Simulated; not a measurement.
## SiO2: As on a Si site

All numbers are calculated (PBE, collinear spin where a state has unpaired electrons to hold, no spin-orbit coupling; PAW set soft_2, 420 eV, k-mesh 2×2×2 shifted by half a step), not measured.

The relaxed host crystal (Kohn–Sham gap 5.74 eV over the whole zone):

```
Si O
1.0
    -2.51315    2.51315    3.68587
     2.51315   -2.51315    3.68587
     2.51315    2.51315   -3.68587
Si O
2 4
Direct
  0.00000 0.00000 0.00000
  0.75000 0.25000 0.50000
  0.37500 0.21748 0.34248
  0.96748 0.62500 0.84248
  0.78252 0.12500 0.15752
  0.87500 0.03252 0.65752
```

Supercell of 24 atoms, rows of the matrix [[1,-1,0],[1,1,2],[-1,-1,0]] times the cell vectors; As on a Si site at (0.000, 0.000, 0.000) in fractions of the cell above. Atoms are relaxed at the host's cell; charged cells sit in a uniform background. The cell loses 1 of its 8 Si, so this is a heavily doped crystal.

How does the lattice relax around the defect, and where do the electrons go?

Distances from the As atom (Å), by shell of the perfect crystal:

| shell | perfect crystal | charge +1 | charge 0 |
| --- | --- | --- | --- |
| 4 O | 1.63 | 1.70 | 1.85 |
| 4 Si | 3.12 | 3.17 | 3.17 |

```tsv
charge	moment of the cell (μB)	moment on As (μB)	gap of the cell on the mesh (eV)	carriers
+1	0.00	0.00	4.52	none in the bands
0	1.00	0.14	0.58	none in the bands
```

On this mesh the host's own supercell has a gap of 6.68 eV.

Formation energy of the neutral defect: 6.89 eV, taking atoms from and to the elements' standard states (no corrections for gases), so it belongs to those chemical potentials alone.

Charge-transition levels, with point-charge and potential-alignment terms: (+1/0) lies 3.12 eV above the valence band top. Lowest charge for a Fermi level at the valence band top: +1, at mid gap: +1, at the conduction band bottom: 0 (among the charges +1, 0). With the Fermi level at the valence band top the state +1 costs 3.77 eV, and 6.64 eV with the Fermi level at mid gap, which lies 2.87 eV above the valence band top; atoms are taken from and to the elements' standard states.

Relaxed cell at charge 0:

```
SiO2 As_Si charge 0
1.0
    -5.0263    5.0263    0.0000
     5.0263    5.0263    0.0000
     0.0000    0.0000   -7.3717
As Si O
1 7 16
Direct
  0.5000 0.0000 0.5000
  0.0000 0.0000 0.0190
  0.0000 0.5000 0.5000
  0.5000 0.5000 0.9810
  0.7427 0.2622 0.2426
  0.2378 0.2427 0.7574
  0.2573 0.7378 0.2426
  0.7622 0.7573 0.7574
  0.5531 0.2096 0.3603
  0.0737 0.1779 0.8987
  0.0902 0.6625 0.3731
  0.5753 0.6766 0.8595
  0.6779 0.4263 0.1013
  0.1625 0.4098 0.6269
  0.1766 0.9247 0.1405
  0.7096 0.9469 0.6397
  0.8234 0.0753 0.1405
  0.2904 0.0531 0.6397
  0.3221 0.5737 0.1013
  0.8375 0.5902 0.6269
  0.9098 0.3375 0.3731
  0.4247 0.3234 0.8595
  0.4469 0.7904 0.3603
  0.9263 0.8221 0.8987
```

Caveats: semilocal functionals make gaps too small, which shifts levels too; small supercell, so energies and levels can be off by tenths of an eV; the atoms kept the symmetry of the start, so a distorted state could lie lower; the program doubts the potential alignment, as is usual in cells this small.

Cost: 6 of the runs behind this took 0.98 to 25 s of wall time each (median 6.8 s), on 8 threads of Arm Neoverse V2. Among them: PBE single point (24 atoms), 0.98 s; PBE cell relaxation (6 atoms), 6.4 s; PBE relaxation (2 runs, 24 atoms), 7.1 to 13 s each; PBE phonon run, 25 s. Launch command: `dft run input.yaml --threads 8 --pin off --max-ram 16384MiB --backend cpu --events-out ev --progress --plain --runs-dir out`. Each time covers all that its run computed. The machines were shared, so the times are rough. The program was a development build.
